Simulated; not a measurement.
**Varying the input for Al2O3**

All trials start from this input:

```yaml
crystal:
  lattice:
    - [1.500843248, 0.8665122532, 5.76671378]
    - [-1.500843248, 0.8665122532, 5.76671378]
    - [0.0, -1.7330245065, 5.76671378]
  atoms:
    - { symbol: Al, position: [0.80706128, 0.80706128, 0.80706128] }
    - { symbol: Al, position: [0.30673961, 0.30673961, 0.30673961] }
    - { symbol: O, position: [0.97182741, 0.97182741, 0.97182741] }
    - { symbol: O, position: [0.41787587, 0.41787587, 0.41787587] }
    - { symbol: O, position: [0.19349481, 0.19349481, 0.19349481] }
basis:
  ecutwfc: 420
kpoints:
  mp_grid: { grid: [6, 6, 6] }
hamiltonian:
  xc: pbe
scf:
  occupations: { method: gaussian, width: 0.1 }
output:
  forces: true
  stress: true
  eigenvalues: true
```

Command:

```bash
dft run input.yaml --threads 1 --pin off --max-ram 1331MiB --backend cpu --events-out ev --progress --plain --runs-dir out
```

The run converges in 6 SCF iterations on 32 irreducible k-points: pressure 7.67 GPa, largest force 0.078 eV/Å, gap on the sampled k-points 4.30 eV.

Settings here are deliberately varied, not converged. Each trial's input is given as a difference from the reference's; energies are extrapolated to zero smearing where there is one, and pressure is positive in compression.

**Question.** Trial 1:

```diff
 basis:
-  ecutwfc: 420
+  ecutwfc: "13 Ha"
 kpoints:
-  mp_grid: { grid: [6, 6, 6] }
+  mp_grid: { grid: [2, 2, 3] }
 scf:
-  occupations: { method: gaussian, width: 0.1 }
+  occupations: { method: fixed }
+  max_iter: 1
```

What happens?

**Answer.** It warns that the cutoff lies under the recommended one, 420 eV for these potentials; that the mesh lowers the symmetry. The run stops unconverged after 1 SCF iterations:

```text
Error: did not converge after 1 iterations: dr2 = 1.09e-2 (threshold 1.00e-7), under the density mixer `msr1`, which `scf.mixing.algorithm: auto` chose by the deck's other keys (type `scf.mixing.algorithm: msr1` to keep it); at k-index 0, counted from 0 in this SCF's own list of k-points …
```

Next try, with these keys changed back:

```diff
 scf:
-  max_iter: 1
+  max_iter: 82
```

The run converges in 7 SCF iterations on 6 irreducible k-points: energy 99.5 meV per atom above the reference, pressure 7.70 GPa, largest force 0.224 eV/Å, gap on the sampled k-points 4.26 eV. It warns that the cutoff lies under the recommended one, 420 eV for these potentials; that the mesh lowers the symmetry.

**Question.** Trial 2:

```diff
 basis:
+  ecutrho_ratio: 8
 scf:
-  occupations: { method: gaussian, width: 0.1 }
+  occupations: { method: tetrahedron }
+  max_iter: 30
+  convergence: { dr2_threshold: "1e-4 eV" }
```

What does the program give?

**Answer.** The run converges in 4 SCF iterations on 32 irreducible k-points: the reference's energy to 0.01 meV per atom, pressure 7.67 GPa, largest force 0.077 eV/Å, gap on the sampled k-points 4.30 eV. It warns that the printed bands weren't solved further after the SCF; that the SCF threshold is loose for the forces; that the SCF threshold is loose for the stress; that forces and stress under tetrahedra may miss the energy's slope.

**Question.** Trial 3:

```diff
 crystal:
   atoms:
-    - { symbol: Al, position: [0.80706128, 0.80706128, 0.80706128] }
-    - { symbol: Al, position: [0.30673961, 0.30673961, 0.30673961] }
-    - { symbol: O, position: [0.97182741, 0.97182741, 0.97182741] }
-    - { symbol: O, position: [0.41787587, 0.41787587, 0.41787587] }
-    - { symbol: O, position: [0.19349481, 0.19349481, 0.19349481] }
+    - { symbol: Al, position: [0.8110961767, 0.8176825721, 0.7901910408] }
+    - { symbol: Al, position: [0.2931235973, 0.2947017739, 0.3241286931] }
+    - { symbol: O, position: [0.9691321252, 0.9546656691, 0.999474656] }
+    - { symbol: O, position: [0.4242231362, 0.4013782343, 0.4348418764] }
+    - { symbol: O, position: [0.2225054186, 0.1736314078, 0.1907074676] }
 basis:
-  ecutwfc: 420
+  ecutwfc: 330
 kpoints:
-  mp_grid: { grid: [6, 6, 6] }
+  mp_grid: { kspacing: 0.86 }
 hamiltonian:
-  xc: pbe
+  xc: pbesol
 scf:
+  max_iter: 99
+magnetization:
+  magnetic_field: [0, 0, 5]
```

What happens?

**Answer.** The program refuses the input:

```text
Error: inconsistent input (magnetization.spin_polarized): false but per-atom `spin:`, `per_species`, `initial_magnetization`, `magnetic_field`, or `spin_locking` is set
```

Next try, with these keys changed back:

```diff
-magnetization:
-  magnetic_field: [0, 0, 5]
```

The run converges in 6 SCF iterations on 14 irreducible k-points: pressure 2.63 GPa, largest force 0.952 eV/Å, gap on the sampled k-points 4.11 eV. It warns that the cutoff lies under the recommended one, 420 eV for these potentials.

**Question.** Trial 4:

```diff
 basis:
-  ecutwfc: 420
+  ecutwfc: 440
 scf:
+  n_extra_bands: 5
```

What happens?

**Answer.** The run converges in 6 SCF iterations on 32 irreducible k-points: energy 2.21 meV per atom below the reference, pressure 7.68 GPa, largest force 0.079 eV/Å, gap on the sampled k-points 4.30 eV.

**Question.** Trial 5:

```diff
 basis:
-  ecutwfc: 420
+  ecutwfc: "20 Ha"
```

What happens?

**Answer.** The run converges in 6 SCF iterations on 32 irreducible k-points: energy 3.35 meV per atom below the reference, pressure 7.68 GPa, largest force 0.079 eV/Å, gap on the sampled k-points 4.30 eV.

**Question.** Trial 6:

```diff
 kpoints:
-  mp_grid: { grid: [6, 6, 6] }
+  mp_grid: { grid: [3, 3, 2] }
 scf:
+  convergence: { dr2_threshold: "1e-5 eV" }
```

What happens?

**Answer.** The run converges in 6 SCF iterations on 8 irreducible k-points: energy 7.53 meV per atom above the reference, pressure 7.59 GPa, largest force 0.066 eV/Å, gap on the sampled k-points 4.30 eV. It warns that the SCF threshold is loose for the forces; that the SCF threshold is loose for the stress; that the mesh lowers the symmetry.

**Question.** Trial 7 (volume scaled):

```diff
 crystal:
   lattice:
-    - [1.500843248, 0.8665122532, 5.76671378]
-    - [-1.500843248, 0.8665122532, 5.76671378]
-    - [0.0, -1.7330245065, 5.76671378]
+    - [1.4149790462, 0.8169385332, 5.4367963977]
+    - [-1.4149790462, 0.8169385332, 5.4367963977]
+    - [0.0, -1.6338770665, 5.4367963977]
 basis:
-  ecutwfc: 420
+  ecutrho_ratio: 10
 kpoints:
-  mp_grid: { grid: [6, 6, 6] }
+  mp_grid: { grid: [3, 3, 3] }
 hamiltonian:
-  xc: pbe
+  xc: blyp
 scf:
-  occupations: { method: gaussian, width: 0.1 }
+  occupations: { method: fixed }
+  mixing: { beta: 0.11 }
+  max_iter: 67
 output:
+  populations: true
```

What happens?

**Answer.** The run converges in 8 SCF iterations on 6 irreducible k-points: pressure 73.06 GPa, largest force 0.592 eV/Å, gap on the sampled k-points 6.25 eV. Forces of BLYP on these PAW sets can be off by 10 %.

**Question.** Trial 8:

```diff
 basis:
-  ecutwfc: 420
+  ecutwfc: "28 Ry"
 scf:
+  max_iter: 300
```

What does the program give?

**Answer.** The run converges in 6 SCF iterations on 32 irreducible k-points: energy 15.4 meV per atom above the reference, pressure 7.64 GPa, largest force 0.075 eV/Å, gap on the sampled k-points 4.30 eV. It warns that the cutoff lies under the recommended one, 420 eV for these potentials.

Cost: 10 of the runs behind this (inputs of 5 atoms; 1 unconverged or failed) lasted 1.9 to 8 s of wall time each (median 3.9 s), on one thread (processor not recorded). Of these: PBEsol single point, 2.4 s; BLYP single point, 3.4 s; PBE single point (7 runs), 1.9 to 8 s each. Each time covers all that its run computed. The program was a development build.
